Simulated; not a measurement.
Defects and dopants in GaP

Calculated with a plane-wave PAW code (scalar-relativistic, PAW set soft_2), not measured. The host crystal, relaxed (Kohn–Sham gap 1.58 eV):

```cif
data_structure
_symmetry_space_group_name_H-M 'F-43m'
_symmetry_Int_Tables_number 216
_cell_length_a 5.5051
_cell_length_b 5.5051
_cell_length_c 5.5051
_cell_angle_alpha 90.000
_cell_angle_beta 90.000
_cell_angle_gamma 90.000
_cell_volume 166.84
loop_
_atom_site_label
_atom_site_type_symbol
_atom_site_symmetry_multiplicity
_atom_site_Wyckoff_symbol
_atom_site_fract_x
_atom_site_fract_y
_atom_site_fract_z
_atom_site_occupancy
Ga1 Ga 4 a 0.00000 0.00000 0.00000 1
P1 P 4 d 0.25000 0.25000 0.75000 1
```

Atoms are relaxed in small periodic supercells at the host's cell. Formation energies are those of the neutral defect, with atoms from and to the elements' standard states and no corrections; they are left out where an element with a U changes, an open 4f shell is known to end too high at times, atoms moved far or the cell holds a carrier in a band. Distances are those to the atoms of the nearest element, out to 1.25 times the shortest (mean and range); atoms of other elements can lie among them. They are left out where the atom moved off its site or the cell is too small to hold the shell. Moments under 0.05 μB aren't shown.

```csv
defect,method,host atoms,formation energy (eV),moment on the added atom (μB),"nearest element, host → defect (Å)",notes
Ge on a Ga site,PBE,32,–,–,4 P: 2.38 → 2.42,d
Se on a P site,PBE,32,–,–,4 Ga: 2.38 → 2.55,d
In on a Ga site,PBE,54,0.61,–,4 P: 2.38 → 2.51,–
Sn on a Ga site,PBE,32,–,–,4 P: 2.38 → 2.52,d
La on a Ga site,PBE,32,0.47,–,4 P: 2.38 → 2.75,–
Gd on a Ga site,PBE,32,0.04,6.91,4 P: 2.38 → 2.66,a b
Lu on a Ga site,PBE,32,?,–,?,–
Hf on a Ga site,PBE,32,0.97,0.24,4 P: 2.38 → 2.49,c
Hg on a Ga site,PBE,32,–,–,4 P: 2.38 → 2.52,d
```

Notes: a, Gd without a U keeps its half-filled shell, but its 4f levels lie too near the Fermi level; b, open f or d shells may hold a state above the lowest; c, the neutral cell has a partly filled level in the gap; d, the neutral cell holds a carrier in a band of the host.

**Question.** What does the calculation give for the withheld row?

**Answer.** formation energy (eV): -0.25; nearest element, host → defect (Å): 4 P: 2.38 → 2.60.

Among the PBE rows of 32 host atoms the formation energy rises in the order Lu on a Ga site (-0.25), Gd on a Ga site (0.04), La on a Ga site (0.47), Hf on a Ga site (0.97).

Caveats: atoms kept the symmetry of the start, so a distorted state could lie lower; small cells.

Time and hardware: 39 of the runs behind this took 0.79 to 90 s of wall time each (median 6.5 s), on 8 threads of Arm Neoverse V1 or Arm Neoverse V2. Of these: PBE cell relaxation (7 runs, 2 atoms), 1.2 to 2.1 s each; PBE phonon run (4 runs), 5 to 7.7 s each; PBE single point (7 runs, 32 to 54 atoms), 3.7 to 14 s each; PBE relaxation (14 runs, 32 to 54 atoms), 17 to 90 s each. Launch command: `dft run input.yaml --threads 8 --pin off --max-ram 16384MiB --backend cpu --events-out ev --progress --plain --runs-dir out`. The times give a sense of scale, and aren't a controlled comparison. The machines were shared with other jobs. The program was a development build.
